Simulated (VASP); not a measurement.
Runs of VASP 6.6.1 on YSb. Symmetry: Fm-3m, No. 225, cubic system. Conventional cell: a = 6.190 Å, b = 6.190 Å, c = 6.190 Å, α = 90.00°, β = 90.00°, γ = 90.00°. Sb (site symmetry m-3m) has 6 Y at 3.10 Å as nearest neighbours. Y (site symmetry m-3m) has 6 Sb at 3.10 Å as nearest neighbours. 

| level | gap on the mesh (eV) | pressure (GPa) | relaxed volume (Å³/atom) |
| --- | --- | --- | --- |
| RPBE+D3 | none | 0.0 | (a) |
| RPBE+D3(BJ) | none | -0.1 | 23.16 |
| PBEsol+D4 | none | 0.0 | 28.11 |
| revPBE+D3 | none | 0.0 | (b) |
| PBEsol+rVV10 | none | 0.0 | 28.52 |

Alike in all rows: task relaxation of cell and atoms; potentials or basis VASP PAW PBE potentials, release 64 (Sb, Y_sv); no spin polarisation; cell relaxed; k mesh 8 × 8 × 8; cutoff (eV) 600; smearing fermi-dirac 0.05 eV.

**Question.** Fill in the values left out.

**Answer.** (a) 29.73; (b) 29.57.

Caveats: the PAW data sets were made with another functional, which shifts forces and pressure a little; pairwise dispersion overbinds metals, which lowers pressure and volume; the volume moved by over 15 % at a fixed basis, so the end points are rough (some runs); the volume moved by -22 % from the deposited cell, more than functionals usually miss (some runs).

A k mesh can miss the band edges, and the runs leave out spin-orbit coupling on Sb, Y.

A gap of «none» marks a metal or a gap under the smearing width.

Runs at the PBE level aren't shown here.

Run times: 5 timed runs behind this (inputs of 2 atoms) took 71 s to 3.7 min of wall time each (median 2 min), on one MPI rank of Intel Xeon Platinum 8488C (Sapphire Rapids). Of these: revPBE+D3 cell relaxation, 71 s; RPBE+D3 cell relaxation, 85 s; RPBE+D3(BJ) cell relaxation, 2 min; PBEsol+D4 cell relaxation, 2.2 min. The times give a sense of scale, and aren't a controlled comparison. The hosts were shared, so the times are rough.
